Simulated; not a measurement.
MnI2: the effect of functional

MnI2:

```
I Mn
1.0
     4.13208    0.00000    0.00000
    -2.06604    3.57849    0.00000
     0.00000    0.00000    6.77423
I Mn
2 1
Direct
  0.66667 0.33333 0.75000
  0.33333 0.66667 0.25000
  0.00000 0.00000 0.00000
```

The cell isn't the ideal one: volume scaled by 0.98.

Alike in all runs:

| Property | Result |
| --- | --- |
| Program | unnamed code |
| Task | single point |
| Potentials or basis | all-electron LAPW, scalar-relativistic |
| Basis error allowed | 0.002 eV/atom |
| k mesh | 7 × 7 × 4 |
| Occupations | fermi-dirac, width 0.05 eV |
| Spin | collinear spin, ferromagnetic start |
| Starting moments | [0.0, 0.0, 4.0] μB |

| functional | cutoff | gap on the mesh (eV) | pressure (GPa) | largest force (eV/Å) |
| --- | --- | --- | --- | --- |
| LDA | 194 eV (chosen from the basis error) | 0.82 | -3.5 | 0.58 |
| PBEsol | 193 eV (chosen from the basis error) | 1.05 | -1.9 | 0.45 |
| r2SCAN | 193 eV (chosen from the basis error) | ? | ? | ? |

Q: What does the run with functional r2SCAN give?

A: gap on the mesh 2.07 eV; pressure 0.1 GPa; largest force 0.27 eV/Å.

Caveats: spin-orbit coupling is left out, which moves the levels of the heavy elements; an odd mesh through Γ misses points on the zone boundary, where band edges often lie; the cell's inner coordinates are idealised or old, which leaves forces on the atoms; this functional lacks dispersion, which binds the layers, so the pressure and a relaxed spacing across them are unreliable (some runs).

Runs at the PBE level aren't shown here.

Wall times with 3 atoms in the input: LDA single point, 12 s; PBEsol single point, 14 s; r2SCAN single point, 19 s. They ran on 4 threads of Intel Xeon Platinum 8259CL (Skylake/Cascade Lake). Launch command: `dft run input.yaml --threads 4 --pin off --max-ram 12288MiB --backend cpu --events-out ev --progress --plain --runs-dir out`. This isn't a like-for-like benchmark. The hosts were shared, and the program was a development build.
